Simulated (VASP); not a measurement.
HgS, 2 atoms in the cell. It takes space group Fm-3m (No. 225, cubic). The conventional cell has a = 5.655 Å, b = 5.655 Å, c = 5.655 Å, α = 90.00°, β = 90.00°, γ = 90.00°. Around Hg (site symmetry m-3m) lie 6 S at 2.83 Å. S (site symmetry m-3m) is surrounded by 6 Hg at 2.83 Å. Measurements of this composition are mostly on another form, of space group No. 152.

- Program: VASP 6.6.1
- Task: single point
- Functional: PBEsol
- Potentials or basis: VASP PAW PBE potentials, release 64 (Hg, S)
- Cutoff: 520 eV
- k mesh: 6 × 6 × 6
- Occupations: fermi-dirac, width 0.01 eV
- Spin: no spin polarisation
- Dipole correction: no
- Further INCAR settings: ALGO = Normal; EDIFF = 1e-06; NBANDS = 16

Potentials or basis: VASP PAW PBE potentials, release 64 (Hg, S).

Run with:

```console
$ cat potpaw_PBE.64/Hg/POTCAR potpaw_PBE.64/S/POTCAR > POTCAR
$ mpirun -np 1 vasp_std > vasp.out
```

Hardware: 1 thread of AMD EPYC 9R14 (Zen 4), with other jobs on the host.

Problem. Estimate the wall time of this run.

Solution. Run time: 9.9 s on 1 thread of AMD EPYC 9R14 (Zen 4), on a shared host, peak memory 0.14 GiB. Counts: scf iterations 13, k points 16.
